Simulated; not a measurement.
**NbW under changes of volume**

One of the cells (16.911 Å³/atom); the others are scaled copies at fixed shape and fractional positions:

```xyz
2
Lattice="1.6174 -2.2736 0.0000 1.6174 2.2736 0.0000 0.0000 0.0000 4.5985" Properties=species:S:1:pos:R:3 pbc="T T T"
W     1.6174    0.0000    2.2992
Nb    0.0000    0.0000    0.0000
```

The cell comes from a database or a generator and needn't be the stable form of this composition.

* Program: an electronic-structure code
* Functional: PBE
* Potentials or basis: built-in PAW
* Cutoff: 420 eV (not typed: the program's choice for these potentials)
* k mesh: 10 × 10 × 6
* Occupations: fermi-dirac, width 0.05 eV
* Spin: no spin polarisation

```tsv
volume (Å³/atom)	energy over the lowest point (meV/atom)	pressure (GPa)
15.896	52.59	17.0
16.234	23.19	11.0
16.572	?	?
16.911	0.00	0.5
17.249	3.87	-4.0
17.587	16.71	-8.0
17.925	37.65	-11.6
```

**Question.** What does the run at 16.572 Å³/atom give?

**Answer.** Energy over the lowest point 6.07 meV/atom; pressure 5.5 GPa.

Worked out: A Birch-Murnaghan fit of order 3 (a polynomial in V^(-2/3)) to the other rows has its minimum at 16.94 Å³/atom with B0 = V·E''(V) = 234 GPa and B' = 4.2 at fixed shape and positions, which overstates the stiffness. It gives 6.08 meV/atom at 16.572 Å³/atom, against the run's 6.07, and -dE/dV = 5.4 GPa, against 5.5.

Energies are extrapolated to zero smearing.

Time and hardware: 7 timed runs behind this (PBE single point; inputs of 2 atoms) took 1.9 to 2.5 s of wall time each (median 2 s), on 2 threads of Arm Neoverse V1. Launch command: `dft run input.yaml --threads 2 --pin off --max-ram 5120MiB --backend cpu --events-out ev --progress --plain --runs-dir out`. The hosts were shared, and the program was a development build.
